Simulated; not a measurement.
## Bands of SrGaGeH

```
Sr Ga Ge H
1.0
     4.22210    0.00000    0.00000
    -2.11105    3.65645    0.00000
     0.00000    0.00000    4.96910
Sr Ga Ge H
1 1 1 1
Cartesian
  0.0000 0.0000 0.0000
  2.1111 1.2188 2.7752
  0.0000 2.4376 2.1874
  2.1111 1.2188 4.5000
```

Atom numbers follow the list: Sr1, Ga2, Ge3, H4.

Conventional cell: a = 4.222 Å, b = 4.222 Å, c = 4.969 Å, α = 90.00°, β = 90.00°, γ = 120.00°. Sr (atom 1) is surrounded by 3 H at 2.48 Å. Around Ga (atom 2) lie 1 H at 1.72 Å. Ge (atom 3) is surrounded by 3 Ga at 2.51 Å. H (atom 4) is surrounded by 1 Ga at 1.72 Å.

The cell is COD entry 4124013, as deposited and not checked against the literature; nothing was relaxed.

All numbers below come from DFT, PBE, all-electron LAPW, scalar-relativistic.

Settings: a Γ-centred 8×8×6 k mesh, Fermi–Dirac smearing of 0.03 eV, basis error target 1 meV/atom, no spin polarisation.

Points in fractions of the reciprocal vectors of this cell: Γ (0, 0, 0), M (0.5, 0, 0), K (0.333, 0.333, 0), A (0, 0, 0.5), L (0.5, 0, 0.5), H (0.333, 0.333, 0.5). The path joins them by straight lines in the order Γ–M–K–Γ–A–L–H–A–L; legs that retrace an earlier one aren't tabulated. Energies are in eV from the top of the valence band.

Question: Is there a gap, and where are the band edges?

Answer: 0.52 eV, direct at A (0, 0, 0.5).

Question: List the levels between -20 and 4.5 eV at the symmetry points.

Answer: 
Γ: -17.45, -17.27 (×2), -14.91, -14.84 (×2), -14.80 (×2), -10.48, -4.88, -1.73, -0.56 (×2), 0.74, 3.44 (×2), 4.22, 4.44 (×2)
M: -17.53, -17.41, -17.32, -14.89, -14.85, -14.83, -14.81, -14.79, -8.43, -7.17, -3.41, -1.61, -0.78, 0.57, 1.74, 2.85, 3.27
K: -17.47, -17.42, -17.41, -14.88, -14.86, -14.82, -14.81, -14.80, -7.91, -7.32, -3.79, -2.99, -0.83, 0.94, 2.67, 4.09
A: -17.52, -17.27 (×2), -14.91, -14.84 (×2), -14.80 (×2), -9.91, -6.40, -0.05 (×2), 0.00, 0.52, 1.87 (×2), 2.96 (×2), 3.31
L: -17.51, -17.45, -17.32, -14.89, -14.86, -14.82, -14.81, -14.79, -8.53, -6.63, -4.32, -1.95, -1.69, 1.44, 3.24, 4.27
H: -17.45, -17.44, -17.42, -14.88, -14.86, -14.83, -14.80, -14.80, -7.97, -7.19, -4.14, -3.10, -1.34, 2.41, 3.97, 4.35

Kohn–Sham gaps of semilocal functionals usually fall short of measured ones.

Run time: the run behind this (4 atoms in its input) took 75 s of wall time on one thread of Intel Xeon 6975P-C (Granite Rapids). The command was `dft run input.yaml --threads 1 --pin off --max-ram 3072MiB --backend cpu --events-out ev --progress --plain --runs-dir out`. The host was shared, and the program was a development build.
